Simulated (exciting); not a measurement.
A run of exciting sodium:

input.xml

```xml
<input>
  <title>SnS2</title>
  <structure speciespath="./" tshift="false">
    <crystal scale="1">
      <basevect>6.876713367513 0.000000000000 0.000000000000</basevect>
      <basevect>-3.438356683757 5.955408470864 0.000000000000</basevect>
      <basevect>0.000000000000 0.000000000000 11.088912899304</basevect>
    </crystal>
    <species speciesfile="Sn.xml" rmt="2.3">
      <atom coord="0.000000000000 0.000000000000 0.000000000000"/>
    </species>
    <species speciesfile="S.xml" rmt="1.9">
      <atom coord="0.666666666700 0.333333333300 0.750000000000"/>
      <atom coord="0.333333333300 0.666666666700 0.250000000000"/>
    </species>
  </structure>
  <groundstate do="fromscratch" ngridk="8 8 5" rgkmax="7.5" gmaxvr="14" lmaxapw="10" lmaxmat="10" lmaxvr="8" xctype="GGA_PBE" stype="Gaussian" swidth="0.00040424" nempty="12" ValenceRelativity="iora*" epsengy="1e-05" epspot="1e-05" maxscl="60" tforce="true" outputlevel="normal"/>
</input>
```

Potentials or basis: all-electron LAPW+lo, shipped species files, valence relativity iora*.

The run is started by

```sh
$ OMP_NUM_THREADS=1 exciting_smp
```

Hardware: 1 thread of Arm Neoverse V1 (shared host).

Question: How long does it take, and how much memory?

Answer: Run time: 4.4 min on 1 thread of Arm Neoverse V1 (shared host), peak memory 0.18 GiB. Counts: scf iterations 14, plane waves 494.
